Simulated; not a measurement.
The system is VO2.

```xyz
12
Lattice="5.4365 0.0000 0.0000 0.0000 4.5050 0.0000 -2.0368 0.0000 5.0376" Properties=species:S:1:pos:R:3 pbc="T T T"
V     0.8552    0.0190    1.2351
V     3.5629    2.2715    1.2837
V     2.5445    4.4860    3.8025
V    -0.1632    2.2335    3.7540
O     1.9734    1.3453    0.5085
O     2.4447    3.5978    2.0103
O     1.4263    3.1596    4.5291
O     0.9550    0.9072    3.0274
O    -1.2905    3.5964    4.5386
O     3.6718    1.3439    3.0178
O     4.6902    0.9086    0.4990
O    -0.2721    3.1611    2.0198
```

The cell is a database's computed one.

```yaml
Program: an electronic-structure code
Task: relaxation of cell and atoms
Functional: PBE
Potentials_or_basis: built-in PAW
Cutoff: "420 eV (not typed: the program's choice for these potentials)"
k_mesh: 5 × 6 × 5
Occupations: fermi-dirac, width 0.05 eV
Spin: collinear spin, ferromagnetic start
Starting_moments: "[2.0, 2.0, 2.0, 2.0, 0.0, 0.0, 0.0, 0.0, 0.0, 0.0, 0.0, 0.0] μB"
```

At the start: volume 10.28 Å³/atom.

**Question.** How do energy, volume and symmetry change on relaxing?

**Answer.** It ends after 15 steps and the volume is 9.95 Å³/atom (-3.2 %); space group P2_1/c (No. 14, to 0.05 Å); moment 4.00 μB per cell.

Step by step:
| step | energy change (eV) | largest force (eV/Å) | volume (Å³) |
| --- | --- | --- | --- |
| 1 | 0.0000 | 0.3025 | 123.38 |
| 2 | -0.4272 | 0.5398 | 120.80 |
| 3 | -0.5544 | 0.1900 | 117.70 |
| 4 | -0.5578 | 0.3659 | 118.77 |
| 5 | -0.5696 | 0.0492 | 119.59 |
| 6 | -0.5716 | 0.0333 | 119.40 |
| 7 | -0.5719 | 0.0277 | 119.44 |
| 8 | -0.5721 | 0.0322 | 119.45 |
| 9 | -0.5725 | 0.0146 | 119.42 |
| 10 | -0.5727 | 0.0075 | 119.43 |
| 11 | -0.5726 | 0.0013 | 119.44 |
| 12 | -0.5685 | 0.0017 | 119.44 |
| 13 | -0.5690 | 0.0112 | 119.41 |
| 14 | -0.5690 | 0.0027 | 119.41 |
| 15 | -0.5687 | 0.0027 | 119.41 |

Final structure:
```xyz
12
Lattice="5.3831 0.0000 -0.2043 0.0000 4.5818 0.0000 -2.2061 0.0000 4.9251" Properties=species:S:1:pos:R:3 pbc="T T T"
V     0.8177    0.0312    1.0961
V     3.4623    2.3221    1.1622
V     2.3592    4.5506    3.6247
V    -0.2854    2.2597    3.5586
O     1.9418    1.3876    0.3981
O     2.3382    3.6785    1.8601
O     1.2351    3.1942    4.3227
O     0.8387    0.9033    2.8606
O    -1.4323    3.6540    4.3985
O     3.5062    1.3631    2.7848
O     4.6092    0.9278    0.3223
O    -0.3292    3.2187    1.9359
```

Caveat: the plane-wave basis is chosen anew once the cell has moved, so the energies of steps on either side of that aren't comparable; the pressure holds a Pulay correction of +0.8 GPa for the finite cutoff.

Cost: the PBE cell relaxation behind this (12 atoms in its input) took 7.2 min on 4 threads of Intel Xeon at 2.5 GHz (Skylake/Cascade Lake), with a peak memory of 0.99 GiB. Command: `dft run input.yaml --threads 4 --pin off --max-ram 11264MiB --backend cpu --events-out ev --progress --plain --runs-dir out`. The host was shared, so the time is rough. The program was a development build.
